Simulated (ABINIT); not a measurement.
TiMo:

```
Mo Ti
1.0
     1.59357   -2.36042    0.00000
     1.59357    2.36042    0.00000
     0.00000    0.00000    4.25072
Mo Ti
1 1
Cartesian
  0.0000 0.0000 0.0000
  1.5936 0.0000 2.1254
```

The cell comes from a database or a generator and needn't be the stable form of this composition.

```yaml
Program: ABINIT 10.8.3 (patched build)
Task: single point
Functional: PBE
Potentials_or_basis: JTH PAW PBE v2.0
Cutoff: 408 eV
k_mesh: 10 × 10 × 6
Occupations: fermi-dirac, width 0.05 eV
Spin: no spin polarisation
```

On this cell: pressure 0.0 GPa; largest force under 0.003 eV/Å; band gap on the k mesh none (metal or under the smearing width).

The same run follows on a disturbed copy (atoms moved at random, drawn with an rms of 0.05 Å):

```
Mo Ti
1.0
     1.59357   -2.36042    0.00000
     1.59357    2.36042    0.00000
     0.00000    0.00000    4.25072
Mo Ti
1 1
Direct
  0.00842 0.00481 0.00563
  0.50073 0.49163 0.49888
```

Q: What does the disturbed cell give?

A: The energy (extrapolated to zero smearing) moves by +3.0 meV/atom; pressure 0.1 GPa; largest force 0.265 eV/Å; band gap on the k mesh none (metal or under the smearing width).

Forces in eV/Å, atoms in the order of the input:
```
Mo  -0.205 -0.040 -0.163
Ti   0.205  0.040  0.163
```

Stress tensor (GPa, compression positive):
```
 0.15 -0.02  0.06
-0.02 -1.31  0.01
 0.06  0.01  1.34
```

Run times: of two timed runs behind this (PBE single point; inputs of 2 atoms), the shorter took 43 s of wall time and the longer 1.7 min, on one thread of Arm Neoverse V1. Launch command: `abinit run.abi > log 2>&1`. The hosts were shared, so the times are rough.
